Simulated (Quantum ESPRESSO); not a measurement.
# CdTe (P6_3mc) in Quantum ESPRESSO: equation of state

Aim: energy against volume of CdTe in PBE, for its equilibrium volume and stiffness.

Everything below comes from runs of Quantum ESPRESSO 7.5. Logs are shortened: lines on timing, memory, paths and dates and some standing lists are left out, and cuts for length are marked.

## Step 1: Starting point

The structure is hexagonal, space group P6_3mc (No. 186). The conventional cell has a = 4.633 Å, b = 4.633 Å, c = 7.602 Å, α = 90.00°, β = 90.00°, γ = 120.00°. Around Te (site symmetry 3m) lie 4 Cd at 2.84 to 2.85 Å. Cd (site symmetry 3m) is surrounded by 4 Te at 2.84 to 2.85 Å.

Measurements of this composition are mostly on another form, of space group No. 216.

## Step 2: Single point, PBE, 33.21 Å³/atom

File pw.in:

```
&CONTROL
  calculation = 'scf'
  prefix = 'pwscf'
  outdir = './tmp'
  pseudo_dir = './pseudo'
  tprnfor = .true.
  tstress = .true.
  disk_io = 'nowf'
/
&SYSTEM
  ibrav = 0
  nat = 4
  ntyp = 2
  ecutwfc = 60
  ecutrho = 480
  nbnd = 26
  occupations = 'smearing'
  smearing = 'fd'
  degauss = 0.00367493
/
&ELECTRONS
  conv_thr = 8d-10
  electron_maxstep = 120
  mixing_beta = 0.5
/
ATOMIC_SPECIES
Te   127.6000 Te_pbe_v1.uspp.F.UPF
Cd   112.4140 Cd.pbe-dn-rrkjus_psl.0.3.1.UPF
CELL_PARAMETERS angstrom
   4.5386841422    0.0000000000    0.0000000000
  -2.2693420711    3.9306157669    0.0000000000
   0.0000000000    0.0000000000    7.4472369560
ATOMIC_POSITIONS crystal
Te     0.6666666667    0.3333333333    0.8746354400
Te     0.3333333333    0.6666666667    0.3746354400
Cd     0.6666666667    0.3333333333    0.5003645600
Cd     0.3333333333    0.6666666667    0.0003645600
K_POINTS automatic
7 7 4 0 0 0
```

Potentials or basis: SSSP 1.3 efficiency PBE.

On the command line:

```sh
$ OMP_NUM_THREADS=1 pw.x -in pw.in > pw.out
```

pw.out:

```text
This program is part of the open-source Quantum ESPRESSO suite
     for quantum simulation of materials; please cite
         "P. Giannozzi et al., J. Phys.:Condens. Matter 21 395502 (2009);
         "P. Giannozzi et al., J. Phys.:Condens. Matter 29 465901 (2017);
         "P. Giannozzi et al., J. Chem. Phys. 152 154105 (2020);
     in publications or presentations arising from this work. More details at

     file Cd.pbe-dn-rrkjus_psl.0.3.1.UPF: wavefunction(s)  4D renormalized
     Message from routine setup:
     using ibrav=0 with symmetry is DISCOURAGED, use correct ibrav instead

     G-vector sticks info
     --------------------
     sticks:   dense  smooth     PW     G-vecs:    dense   smooth      PW
     Sum        2419    1213    349               159213    56289    8485

     Using Slab Decomposition

     bravais-lattice index     =            0
     lattice parameter (alat)  =       8.5769  a.u.
     unit-cell volume          =     896.5661 (a.u.)^3
     number of atoms/cell      =            4
     number of atomic types    =            2
     number of electrons       =        36.00
     number of Kohn-Sham states=           26
     kinetic-energy cutoff     =      60.0000  Ry
     charge density cutoff     =     480.0000  Ry
     scf convergence threshold =      8.0E-10
     mixing beta               =       0.5000
     number of iterations used =            8  plain     mixing
     Exchange-correlation= PBE
                           (   1   4   3   4   0   0   0)

     celldm(1)=   8.576870  celldm(2)=   0.000000  celldm(3)=   0.000000
     celldm(4)=   0.000000  celldm(5)=   0.000000  celldm(6)=   0.000000

     crystal axes: (cart. coord. in units of alat)
               a(1) = (   1.000000   0.000000   0.000000 )
               a(2) = (  -0.500000   0.866025   0.000000 )
               a(3) = (   0.000000   0.000000   1.640836 )

     reciprocal axes: (cart. coord. in units 2 pi/alat)
               b(1) = (  1.000000  0.577350 -0.000000 )
               b(2) = (  0.000000  1.154701  0.000000 )
               b(3) = (  0.000000 -0.000000  0.609445 )

     PseudoPot. # 1 for Te read from file:
     Te_pbe_v1.uspp.F.UPF
     Pseudo is Ultrasoft + core correction, Zval =  6.0
     Generated by new atomic code, or converted to UPF format
     Using radial grid of  891 points,  5 beta functions with:
                l(1) =   0
                l(2) =   0
                l(3) =   1
                l(4) =   1
                l(5) =   2
     Q(r) pseudized with  6 coefficients,  rinner =    1.800   1.800   1.800
                                                       1.800   1.800

     PseudoPot. # 2 for Cd read from file:
     Cd.pbe-dn-rrkjus_psl.0.3.1.UPF
     Pseudo is Ultrasoft + core correction, Zval = 12.0
     Generated using "atomic" code by A. Dal Corso  v.5.0.99 svn rev. 10869
     Using radial grid of 1239 points,  6 beta functions with:
                l(1) =   0
                l(2) =   0
                l(3) =   1
                l(4) =   1
                l(5) =   2
                l(6) =   2
     Q(r) pseudized with 0 coefficients

     atomic species   valence    mass     pseudopotential
     Te                6.00   127.60000     Te( 1.00)
     Cd               12.00   112.41400     Cd( 1.00)

     12 Sym. Ops. (no inversion) found ( 6 have fractional translation)

   Cartesian axes

     site n.     atom                  positions (alat units)
         1        Te     tau(   1) = (   0.5000000   0.2886751   1.4351334  )
         2        Te     tau(   2) = (  -0.0000000   0.5773503   0.6147154  )
         3        Cd     tau(   3) = (   0.5000000   0.2886751   0.8210163  )
         4        Cd     tau(   4) = (  -0.0000000   0.5773503   0.0005982  )

     number of k points=    24  Fermi-Dirac smearing, width (Ry)=  0.0037
                       cart. coord. in units 2pi/alat
        k(    1) = (   0.0000000   0.0000000   0.0000000), wk =   0.0102041
        k(    2) = (   0.0000000   0.0000000   0.1523613), wk =   0.0204082
        k(    3) = (   0.0000000   0.0000000  -0.3047227), wk =   0.0102041
        k(    4) = (   0.0000000   0.1649572   0.0000000), wk =   0.0612245
        k(    5) = (   0.0000000   0.1649572   0.1523613), wk =   0.1224490
        k(    6) = (   0.0000000   0.1649572  -0.3047227), wk =   0.0612245
[... 16 lines left out ...]
        k(   23) = (   0.2857143   0.4948717   0.1523613), wk =   0.1224490
        k(   24) = (   0.2857143   0.4948717  -0.3047227), wk =   0.0612245

     Dense  grid:   159213 G-vectors     FFT dimensions: (  60,  60, 100)

     Smooth grid:    56289 G-vectors     FFT dimensions: (  45,  45,  72)

     Initial potential from superposition of free atoms

     starting charge      35.9898, renormalised to      36.0000
     Starting wfcs are   26 randomized atomic wfcs

     Self-consistent Calculation

     iteration #  1     ecut=    60.00 Ry     beta= 0.50
     Davidson diagonalization with overlap
     ethr =  1.00E-02,  avg # of iterations =  4.7

     Threshold (ethr) on eigenvalues was too large:
     Diagonalizing with lowered threshold

     Davidson diagonalization with overlap
     ethr =  2.60E-04,  avg # of iterations =  3.7

     total energy              =    -297.59136594 Ry
     estimated scf accuracy    <       0.09515917 Ry

     iteration #  2     ecut=    60.00 Ry     beta= 0.50
     Davidson diagonalization with overlap
     ethr =  2.64E-04,  avg # of iterations =  2.0

     total energy              =    -297.61344598 Ry
     estimated scf accuracy    <       0.01129531 Ry

     iteration #  3     ecut=    60.00 Ry     beta= 0.50
     Davidson diagonalization with overlap
     ethr =  3.14E-05,  avg # of iterations =  5.5

     total energy              =    -297.61522850 Ry
     estimated scf accuracy    <       0.00130889 Ry

     iteration #  4     ecut=    60.00 Ry     beta= 0.50
     Davidson diagonalization with overlap
     ethr =  3.64E-06,  avg # of iterations =  5.0

     total energy              =    -297.61546952 Ry
     estimated scf accuracy    <       0.00019133 Ry

     iteration #  5     ecut=    60.00 Ry     beta= 0.50
     Davidson diagonalization with overlap
     ethr =  5.31E-07,  avg # of iterations =  2.5

     total energy              =    -297.61552577 Ry
     estimated scf accuracy    <       0.00001348 Ry

     iteration #  6     ecut=    60.00 Ry     beta= 0.50
     Davidson diagonalization with overlap
     ethr =  3.74E-08,  avg # of iterations =  3.6

     total energy              =    -297.61553238 Ry
     estimated scf accuracy    <       0.00000297 Ry

     iteration #  7     ecut=    60.00 Ry     beta= 0.50
     Davidson diagonalization with overlap
     ethr =  8.25E-09,  avg # of iterations =  3.1

     total energy              =    -297.61553326 Ry
     estimated scf accuracy    <       0.00000007 Ry

     iteration #  8     ecut=    60.00 Ry     beta= 0.50
     Davidson diagonalization with overlap
     ethr =  2.03E-10,  avg # of iterations =  5.0

     total energy              =    -297.61553342 Ry
     estimated scf accuracy    <       0.00000006 Ry

     iteration #  9     ecut=    60.00 Ry     beta= 0.50
     Davidson diagonalization with overlap
     ethr =  1.74E-10,  avg # of iterations =  2.0

     total energy              =    -297.61553347 Ry
     estimated scf accuracy    <          9.7E-09 Ry

     iteration # 10     ecut=    60.00 Ry     beta= 0.50
     Davidson diagonalization with overlap
     ethr =  2.69E-11,  avg # of iterations =  1.4

     End of self-consistent calculation

          k = 0.0000 0.0000 0.0000 (  7079 PWs)   bands (ev):

    -6.0379  -5.6065  -2.9782  -2.9704  -2.9704  -2.9201  -2.9201  -2.7158
    -2.7158  -2.6752  -2.6752  -2.3286   0.7114   4.4772   4.4772   5.2394
     5.3186   5.3186   6.1997   6.9604   9.7915   9.7915  10.0012  11.0169
    11.0169  13.0603

          k = 0.0000 0.0000 0.1524 (  7025 PWs)   bands (ev):

    -5.9737  -5.6672  -2.9644  -2.9644  -2.9364  -2.9289  -2.9289  -2.7087
    -2.7087  -2.6799  -2.6799  -2.5121   1.2436   4.0155   4.5861   4.5861
     5.1780   5.1780   7.0892   7.1530   9.8218   9.9070   9.9070  10.7390
    10.7390  12.1645

          k = 0.0000 0.0000-0.3047 (  7042 PWs)   bands (ev):

    -5.8189  -5.8189  -2.9480  -2.9480  -2.9480  -2.9480  -2.7852  -2.7852
    -2.6932  -2.6932  -2.6932  -2.6932   2.4879   2.4879   4.8665   4.8665
     4.8665   4.8665   7.3816   7.3816  10.2531  10.2531  10.2531  10.2531
    10.6318  10.6318

          k = 0.0000 0.1650 0.0000 (  7051 PWs)   bands (ev):

    -5.9656  -5.5745  -2.9632  -2.9549  -2.9241  -2.8989  -2.8979  -2.7236
    -2.7154  -2.6870  -2.6716  -2.2847   0.8159   3.5665   4.1026   4.2106
     5.0649   5.1519   7.1949   7.7534   9.4689  10.0843  10.2389  10.9181
    11.5659  11.9891

          k = 0.0000 0.1650 0.1524 (  7059 PWs)   bands (ev):

    -5.9064  -5.6285  -2.9497  -2.9478  -2.9107  -2.9082  -2.8883  -2.7139
    -2.7084  -2.6966  -2.6774  -2.4540   1.2955   3.4949   3.7512   4.3293
     4.7616   4.9895   7.6864   7.8840   9.4465  10.0634  10.2580  10.5167
    11.2622  12.0812

          k = 0.0000 0.1650-0.3047 (  7046 PWs)   bands (ev):

    -5.7649  -5.7649  -2.9291  -2.9291  -2.9285  -2.9285  -2.7703  -2.7703
    -2.6922  -2.6922  -2.6657  -2.6657   2.3723   2.3723   4.1776   4.1776
     4.6384   4.6384   8.0808   8.0808   9.6466   9.6466  10.7059  10.7059
    10.9039  10.9039

          k = 0.0000 0.3299 0.0000 (  7030 PWs)   bands (ev):

    -5.7934  -5.5106  -2.9330  -2.9252  -2.8539  -2.8522  -2.7770  -2.7353
    -2.7060  -2.6857  -2.6634  -2.1763   0.9741   2.4200   2.7265   3.7243
     4.5441   4.7901   7.8160   7.9965   9.7260  10.1933  10.4448  11.6966
    12.1862  12.2373
[... 87 lines left out ...]
    -5.5647  -5.4888  -2.8995  -2.8901  -2.8358  -2.8226  -2.7492  -2.7233
    -2.6910  -2.6716  -2.2945  -2.1694   0.8031   1.1687   2.7882   3.3263
     3.7514   4.0302   7.9970   8.5043   9.6752   9.8117  10.3095  12.2294
    12.7178  13.2843

          k = 0.1429 0.5774-0.3047 (  7024 PWs)   bands (ev):

    -5.5218  -5.5218  -2.8761  -2.8761  -2.8577  -2.8577  -2.7325  -2.7325
    -2.6834  -2.6834  -2.2356  -2.2356   0.8568   0.8568   3.2754   3.2754
     3.9955   3.9955   7.9458   7.9458   9.5068   9.5068  11.1649  11.1649
    12.9740  12.9740

          k = 0.2857 0.4949 0.0000 (  7033 PWs)   bands (ev):

    -5.5581  -5.4841  -2.9230  -2.8638  -2.8266  -2.8090  -2.7287  -2.7242
    -2.7060  -2.6785  -2.2924  -2.1071   1.0386   1.4104   2.2940   2.9257
     3.5842   3.6044   8.6601   9.2524   9.5494  11.0372  11.3452  11.7299
    12.0780  12.7675

          k = 0.2857 0.4949 0.1524 (  7034 PWs)   bands (ev):

    -5.5423  -5.4898  -2.9041  -2.8692  -2.8424  -2.8213  -2.7263  -2.7251
    -2.7015  -2.6888  -2.2662  -2.1347   0.9313   1.1946   2.4417   3.3153
     3.3977   3.9319   8.5742   8.9504   9.3121  10.7039  10.7850  11.6430
    12.3853  12.5794

          k = 0.2857 0.4949-0.3047 (  7020 PWs)   bands (ev):

    -5.5110  -5.5110  -2.8681  -2.8681  -2.8573  -2.8573  -2.7257  -2.7257
    -2.6977  -2.6977  -2.2013  -2.2013   0.9327   0.9327   2.8465   2.8465
     4.0454   4.0454   8.2215   8.2215  10.2914  10.2914  10.8584  10.8584
    12.1297  12.1297

     the Fermi energy is     5.7841 ev

!    total energy              =    -297.61553347 Ry
     estimated scf accuracy    <          6.5E-10 Ry
     smearing contrib. (-TS)   =      -0.00000019 Ry
     internal energy E=F+TS    =    -297.61553329 Ry

     The total energy is F=E-TS. E is the sum of the following terms:
     one-electron contribution =    -110.79310489 Ry
     hartree contribution      =      82.64375547 Ry
     xc contribution           =    -114.77616065 Ry
     ewald contribution        =    -154.69002321 Ry

     convergence has been achieved in  10 iterations

     Forces acting on atoms (cartesian axes, Ry/au):

     atom    1 type  1   force =    -0.00000000   -0.00000000   -0.00042270
     atom    2 type  1   force =     0.00000000   -0.00000000   -0.00042270
     atom    3 type  2   force =     0.00000000    0.00000000    0.00042270
     atom    4 type  2   force =     0.00000000    0.00000000    0.00042270

     Total force =     0.000845     Total SCF correction =     0.000004

     Computing stress (Cartesian axis) and pressure

          total   stress  (Ry/bohr**3)                   (kbar)     P=       39.43
   0.00026739  -0.00000000   0.00000000           39.33       -0.00        0.00
   0.00000000   0.00026739   0.00000000            0.00       39.33        0.00
   0.00000000   0.00000000   0.00026937            0.00        0.00       39.63

=------------------------------------------------------------------------------=
   JOB DONE.
=------------------------------------------------------------------------------=
```

Wall time 2.1 min (1 thread of Arm Neoverse V1, shared host); peak memory 0.66 GiB.

What came out:

* Free energy: -4049.2656 eV
* Pressure: 3.9 GPa
* Largest force: 0.011 eV/Å
* Band gap on the k mesh: 0.88 eV, direct

Caveat: spin-orbit coupling is left out, which moves the levels of the heavy elements.

## Step 3: Single point, PBE, 33.92 Å³/atom

pw.in, as its differences from that of step 2:

```diff
@@ -29,5 +29,5 @@
 CELL_PARAMETERS angstrom
-   4.5386841422    0.0000000000    0.0000000000
-  -2.2693420711    3.9306157669    0.0000000000
-   0.0000000000    0.0000000000    7.4472369560
+   4.5706477597    0.0000000000    0.0000000000
+  -2.2853238799    3.9582970716    0.0000000000
+   0.0000000000    0.0000000000    7.4996840146
 ATOMIC_POSITIONS crystal
```

Potentials or basis: SSSP 1.3 efficiency PBE.

On the command line:

```sh
$ OMP_NUM_THREADS=1 pw.x -in pw.in > pw.out
```

It took 2.1 min on 1 thread of Arm Neoverse V1, shared host; peak memory 0.67 GiB.

It converged, with:

```yaml
Free_energy: -4049.3261 eV
Pressure: 2.9 GPa
Largest_force: 0.007 eV/Å
Band_gap_on_the_k_mesh: 0.81 eV, direct
```

Caveat: spin-orbit coupling is left out, which moves the levels of the heavy elements.

## Step 4: Single point, PBE, 34.63 Å³/atom

pw.in, as its differences from that of step 3:

```diff
@@ -29,5 +29,5 @@
 CELL_PARAMETERS angstrom
-   4.5706477597    0.0000000000    0.0000000000
-  -2.2853238799    3.9582970716    0.0000000000
-   0.0000000000    0.0000000000    7.4996840146
+   4.6021704645    0.0000000000    0.0000000000
+  -2.3010852323    3.9855965348    0.0000000000
+   0.0000000000    0.0000000000    7.5514076078
 ATOMIC_POSITIONS crystal
```

On the command line:

```sh
$ OMP_NUM_THREADS=1 pw.x -in pw.in > pw.out
```

It took 2.2 min on 1 thread of Arm Neoverse V1, shared host; peak memory 0.69 GiB.

It converged, with:

* Free energy: -4049.3686 eV
* Pressure: 1.9 GPa
* Largest force: 0.004 eV/Å
* Band gap on the k mesh: 0.75 eV, direct

Caveat: spin-orbit coupling is left out, which moves the levels of the heavy elements.

## Step 5: Single point, PBE, 35.33 Å³/atom

pw.in, as its differences from that of step 4:

```diff
@@ -29,5 +29,5 @@
 CELL_PARAMETERS angstrom
-   4.6021704645    0.0000000000    0.0000000000
-  -2.3010852323    3.9855965348    0.0000000000
-   0.0000000000    0.0000000000    7.5514076078
+   4.6332671542    0.0000000000    0.0000000000
+  -2.3166335771    4.0125270580    0.0000000000
+   0.0000000000    0.0000000000    7.6024321800
 ATOMIC_POSITIONS crystal
```

On the command line:

```sh
$ OMP_NUM_THREADS=1 pw.x -in pw.in > pw.out
```

Wall time 2.3 min (1 thread of Arm Neoverse V1, shared host); peak memory 0.67 GiB.

Results (log left out):

```yaml
Free_energy: -4049.3950 eV
Pressure: 1.0 GPa
Band_gap_on_the_k_mesh: 0.69 eV, direct
```

Caveat: spin-orbit coupling is left out, which moves the levels of the heavy elements.

## Step 6: Single point, PBE, 36.04 Å³/atom

pw.in, as its differences from that of step 5:

```diff
@@ -29,5 +29,5 @@
 CELL_PARAMETERS angstrom
-   4.6332671542    0.0000000000    0.0000000000
-  -2.3166335771    4.0125270580    0.0000000000
-   0.0000000000    0.0000000000    7.6024321800
+   4.6639519369    0.0000000000    0.0000000000
+  -2.3319759684    4.0391008593    0.0000000000
+   0.0000000000    0.0000000000    7.6527808803
 ATOMIC_POSITIONS crystal
```

Potentials or basis: SSSP 1.3 efficiency PBE.

On the command line:

```sh
$ OMP_NUM_THREADS=1 pw.x -in pw.in > pw.out
```

Run time: 2.3 min. Hardware: 1 thread of Arm Neoverse V1, shared host; peak memory 0.68 GiB.

The run converged. Its results:

```yaml
Free_energy: -4049.4072 eV
Pressure: 0.3 GPa
Band_gap_on_the_k_mesh: 0.63 eV, direct
```

Caveat: spin-orbit coupling is left out, which moves the levels of the heavy elements.

## Step 7: Single point, PBE, 36.75 Å³/atom

pw.in, as its differences from that of step 6:

```diff
@@ -29,5 +29,5 @@
 CELL_PARAMETERS angstrom
-   4.6639519369    0.0000000000    0.0000000000
-  -2.3319759684    4.0391008593    0.0000000000
-   0.0000000000    0.0000000000    7.6527808803
+   4.6942381877    0.0000000000    0.0000000000
+  -2.3471190938    4.0653295219    0.0000000000
+   0.0000000000    0.0000000000    7.7024756551
 ATOMIC_POSITIONS crystal
```

On the command line:

```sh
$ OMP_NUM_THREADS=1 pw.x -in pw.in > pw.out
```

It took 2.1 min on 1 thread of Arm Neoverse V1, shared host; peak memory 0.7 GiB.

It converged, with:

```yaml
Free_energy: -4049.4066 eV
Pressure: -0.4 GPa
Largest_force: 0.004 eV/Å
Band_gap_on_the_k_mesh: 0.57 eV, direct
```

Caveat: spin-orbit coupling is left out, which moves the levels of the heavy elements.

(Part 1 of 2 ends here.)
